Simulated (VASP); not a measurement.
# NaF: relaxation with set parts of the cell free, by free to move

NaF, P1 (no. 1), 8 atoms in the cell. PBE, constrained relaxation; PAW potentials Na_pv, F (PBE set).

| Free to move | Volume (Å³/atom) | Pressure in a fresh run at the final cell (GPa) | Pressure printed at the end of the relaxation (GPa) | Ionic steps, all stages | Electronic steps, all stages |
|---|---|---|---|---|---|
| atoms | 12.689 | 1.06 | 1.06 | 12 | 95 |
| atoms, shape and volume | 12.950 | 0.07 | 0.07 | 17 | 135 |
| atoms and shape at fixed volume | 12.689 | 1.05 | 1.05 | 12 | 95 |
| shape alone | 12.689 | 1.20 | 1.20 | 7 | 59 |
| shape and volume | 13.003 | 0.03 | 0.00 | 13 | 98 |
| volume alone | 13.003 | 0.02 | 0.00 | 7 | 67 |
| atoms and volume | 12.953 | 0.07 | 0.07 | 17 | 133 |
| atoms and the z components of the lattice | 12.847 | 0.47 | 0.47 | 16 | 117 |
| atoms and the x and y components of the lattice | 12.892 | 0.29 | 0.29 | 13 | 100 |
| atoms and the y and z components of the lattice | 12.893 | 0.29 | 0.29 | 15 | 116 |

Limits: the start was distorted on purpose (random strain, atoms moved at random), so the space group given is the start's and not the crystal's.

## Input of the first row

INCAR.step1:
```
SYSTEM = NaF
PREC     = Accurate       ! precision mode
ENCUT    = 550            ! plane-wave cutoff, eV
EDIFF    = 1E-6           ! SCF threshold, eV
ISMEAR   = 0              ! smearing method
SIGMA    = 0.05           ! smearing width, eV
LREAL    = .False.        ! projectors in reciprocal space
LASPH    = .True.         ! aspherical terms in the spheres
NELM     = 100            ! most SCF steps
ALGO     = Normal         ! electronic algorithm
LWAVE    = .False.        ! write WAVECAR
LCHARG   = .False.        ! write CHGCAR
IBRION   = 2              ! ionic algorithm
NSW      = 80             ! ionic steps
ISIF     = 2              ! what is computed and relaxed
EDIFFG   = -0.01          ! ionic threshold
POTIM    = 0.5            ! step
ISYM     = 0            
KPAR     = 8             
```

INCAR.step3, as INCAR.step1 but for:
```
- IBRION = 2
- NSW = 80
- EDIFFG = -0.01
- POTIM = 0.5
+ NSW = 0
```

KPOINTS:
```
k-points
0
Gamma
  4 4 4
```

POSCAR.step1:
```
NaF
1.0
    4.6560350000     -0.0111720000     -0.0047910000
   -0.0111720000      4.6820090000      0.0238380000
   -0.0047910000      0.0238380000      4.6569160000
Na F
4 4
Direct
    0.0064210000      0.0041340000      0.0008900000
   -0.0099910000      0.5049680000      0.5020440000
    0.4976360000      0.0017400000      0.5012300000
    0.5059090000      0.4962390000      0.0030430000
    0.4956500000     -0.0056660000     -0.0071990000
    0.5089420000      0.4963510000      0.4946890000
   -0.0048030000     -0.0066040000      0.4976820000
    0.0002370000      0.5088370000      0.0076220000
```

POSCAR.step3:
```
NaF
1.0
    4.6560350000     -0.0111720000     -0.0047910000
   -0.0111720000      4.6820090000      0.0238380000
   -0.0047910000      0.0238380000      4.6569160000
Na F
4 4
Direct
    0.0001445632      0.0000961489      0.9998813431
    0.9999153111      0.4999125932      0.5000615798
    0.4998036529      0.9997205125      0.4998973035
    0.5000658628      0.4998398601      0.9999891332
    0.4999217244      0.9999588235      0.9998886374
    0.5000415908      0.5000172240      0.5000705198
    0.9999327070      0.0001587753      0.5000319312
    0.0001755879      0.5002950626      0.0001805520
```

Commands (each step's output is kept before the next begins):
```
cat potpaw_PBE.64/Na_pv/POTCAR potpaw_PBE.64/F/POTCAR > POTCAR
cp INCAR.step1 INCAR
cp POSCAR.step1 POSCAR
mpirun -np 8 vasp_std > vasp.out
cp CONTCAR POSCAR
mpirun -np 8 vasp_std > vasp.out
cp CONTCAR POSCAR
cp INCAR.step3 INCAR
cp POSCAR.step3 POSCAR
mpirun -np 8 vasp_std > vasp.out
```

Changes of the last row against the first:
```
(steps 1 and 2)
- ISIF = 2
+ ISIF = 3
+ LATTICE_CONSTRAINTS = .FALSE. .TRUE. .TRUE.
```

VASP 6.6.1 took 58 s on 8 cores (Intel Xeon 6975P-C (Granite Rapids)), a shared host.
